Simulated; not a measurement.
The system is TePt.

```
Pt Te
1.0
     1.98157    1.14406    6.66103
    -1.98157    1.14406    6.66103
     0.00000   -2.28812    6.66103
Pt Te
2 2
Direct
  0.12967 0.12967 0.12967
  0.87033 0.87033 0.87033
  0.40200 0.40200 0.40200
  0.59800 0.59800 0.59800
```

```yaml
Program: an electronic-structure code
Task: relaxation of cell and atoms
Functional: PBE
Potentials_or_basis: built-in PAW
Cutoff: "420 eV (not typed: the program's choice for these potentials)"
k_mesh: 8 × 8 × 8
Occupations: fermi-dirac, width 0.05 eV
Spin: no spin polarisation
Hubbard_terms: Pt d U = 6 eV
```

At the start: volume 22.65 Å³/atom.

Q: Where does the relaxation end?

A: It ends after 5 steps and the volume is 23.52 Å³/atom (+3.8 %); space group R-3m (No. 166, to 0.05 Å).

Step by step:
```csv
step,energy change (eV),largest force (eV/Å),volume (Å³)
1,0.0000,0.4695,90.60
2,-0.0643,0.0536,94.17
3,-0.0648,0.0503,94.46
4,-0.0655,0.0021,94.08
5,-0.0665,0.0020,94.08
```

Final structure:
```yaml
crystal:
  lattice:
    - [2.02185, 1.16732, 6.64392]
    - [-2.02185, 1.16732, 6.64392]
    - [0.00000, -2.33463, 6.64392]
  atoms:
    - { symbol: Pt, position: [0.12959, 0.12959, 0.12959] }
    - { symbol: Pt, position: [0.87041, 0.87041, 0.87041] }
    - { symbol: Te, position: [0.40186, 0.40186, 0.40186] }
    - { symbol: Te, position: [0.59814, 0.59814, 0.59814] }
```

Caveat: the plane-wave basis is chosen anew once the cell has moved, so the energies of steps on either side of that aren't comparable; U without spin polarisation on a metal has little footing; the U is typed as a test and isn't derived for this compound.

The PBE+U cell relaxation behind this (4 atoms in its input) took 81 s (wall time) on 2 threads of Arm Neoverse N1, with a peak memory of 0.64 GiB. Command: `dft run input.yaml --threads 2 --pin off --max-ram 5632MiB --backend cpu --events-out ev --progress --plain --runs-dir out`. The host was shared with other jobs. The program was a development build.
